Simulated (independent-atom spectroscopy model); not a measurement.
## X-ray fluorescence of BaB₂S₄

Material: BaB₂S₄, density 3.247 g/cm³ (from a cell in the Crystallography Open Database). Calculated with the Sherman equation for a thick sample under monochromatic light: primary fluorescence only, ideal detector. Only a fixed set of main lines is modelled (Kα, Kβ; from Sc Lℓ, Lη, Lα, Lβ1-4,6,15, Lγ1-3; from Gd Mα and Mβ, which are rough), and Siegbahn partners within 80 eV are merged at their weighted mean. Lines under 1 keV or 0.3 % are left out.

Input settings:

```yaml
task: "xrf"
elements: ["Ba", "B", "S"]
counts: [1, 2, 4]
density: 3.247   # g/cm^3
photon_energy: 40.0   # keV
incidence_angle: 60   # deg
take_off_angle: 40   # deg
```

Conditions: 40 keV photons, incidence 60°, take-off 40° from the surface.

| energy (keV) | assignment | relative intensity | depth (μm) |
| --- | --- | --- | --- |
| 4.465 | Ba Lα1,2 | 0.42 | 5.3 |
| 31.817 | Ba Kα2 | 53.6 | 140 |
| 32.194 | Ba Kα1 | 100.0 | 140 |
| 36.353 | Ba Kβ1,3 | 32.5 | 160 |
| 37.257 | Ba Kβ2 | 7.1 | 160 |

The depth is the 1/e sampling depth of each line in this geometry.

No peak is listed for B, S: its lines are not excited, lie outside the range or fall under the cut.
